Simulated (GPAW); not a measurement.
Runs of GPAW 26.7.0 on MoW. The structure is orthorhombic, space group Cmmm (No. 65). The conventional cell has a = 3.159 Å, b = 4.469 Å, c = 4.487 Å, α = 90.00°, β = 90.00°, γ = 90.00°. W (site symmetry mmm) has 4 W at 2.74 Å and 4 Mo at 2.74 Å as nearest neighbours. Mo (site symmetry mmm) has 4 Mo at 2.74 Å and 4 W at 2.74 Å as nearest neighbours. The cell comes from a database or a generator and needn't be the stable form of this composition.

```tsv
task	level	potentials or basis	cell	k mesh	gap on the mesh (eV)	pressure (GPa)	V0 of scaled cells (Å³/atom)	B0 (GPa)
single point	PBE	GPAW PAW data sets (gpaw-data 1.2.1), pw	atoms moved at random, drawn with an rms of 0.05 Å	10 × 10 × 6	none	2.4	-	-
equation of state	PBE	GPAW PAW data sets (gpaw-data 1.2.1), pw	as given	10 × 10 × 6	-	-	15.96	280
equation of state	PBEsol	PAW data sets generated in the run's folder for this functional, pw	as given	8 × 8 × 5	-	-	(b)	299
single point	PBE	GPAW PAW data sets (gpaw-data 1.2.1), pw	as given	10 × 10 × 6	none	2.2	-	-
equation of state	LDA	the program's PAW data sets (release 1.2.1) made for this functional, pw	as given	8 × 8 × 5	-	-	15.20	(a)
```

Alike in all rows: no spin polarisation; cutoff (eV) 600; smearing fermi-dirac 0.05 eV.

Task: Estimate the missing entries.

Result: (a) 312; (b) 15.51.

Caveats: the cell was scaled at fixed shape and fractional positions, which overstates the stiffness of a crystal with free parameters, most of all of layers and chains (some runs).

A k mesh can miss the band edges, and the runs leave out spin-orbit coupling on Mo, W.

A gap of «none» marks a metal or a gap under the smearing width.

Wall times with 2 atoms in the input: PBE single point (2 runs), 54 s to 2.1 min each; PBEsol equation of state, 3 min; LDA equation of state, 3.1 min; PBE equation of state, 6 min. They ran on one thread of Arm Neoverse V2. This isn't a like-for-like benchmark. The hosts were shared with other jobs.
